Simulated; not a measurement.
NbP₂: pressure against volume

NbP₂, C2/m, a = 8.891 Å, b = 3.283 Å, c = 7.567 Å, β = 119.0°. The structure is a Materials Project entry; whether it is the stable form wasn't checked. The program: PBE, PAW, 420 eV, Γ-centred 12×12×6 mesh on 6 atoms, Gaussian smearing 0.10 eV; no spin polarisation. Shape and atoms are relaxed at each volume; pressure is positive in compression.

```tsv
V (Å³/atom)	P (GPa)
14.655	?
15.139	10.64
15.622	4.91
16.105	0.00
16.588	-4.21
17.071	-7.80
```

Problem. Take V0 = 16.105 Å³/atom, fit the third-order Birch–Murnaghan form to the other rows, and predict the missing pressure.

Solution. With the Eulerian strain f = ½[(V0/V)^(2/3) − 1] and y = P/[3f(1 + 2f)^(5/2)], the form is the line y = B0 + 1.5 B0 (B0′ − 4) f. Rows (f, y): 0.02105, 152.0; 0.01025, 151.8; -0.00975, 151.2; -0.01904, 150.5. Means f = 0.0006275, y = 151.38; Σ(Δf)² = 0.001004, ΣΔfΔy = 0.03588; the slope is their ratio. y = 151.4 + 35.73 f GPa, so B0 = 151.4 GPa and B0′ = 4 + 2 × (35.73)/(3 × 151.4) = 4.16. At V = 14.655, f = 0.03246, y = 152.56 and P = 17.39 GPa. The run gave 17.32 GPa, so the fit is 0.07 GPa too high, a small miss on the scale of the series. The form still works here, 25 % of the fitted range beyond its end.

Wall times with 6 atoms in the input, where recorded: PBE cell relaxation, 3.3 min on one thread of Intel Xeon Platinum 8375C (Ice Lake); PBE fixed-volume relaxation (5 runs), 3.3 to 4.9 min each on one thread of Intel Xeon at 2.7 GHz. Each time covers all that its run computed. The hosts were shared, so the times are rough. The program was a development build.
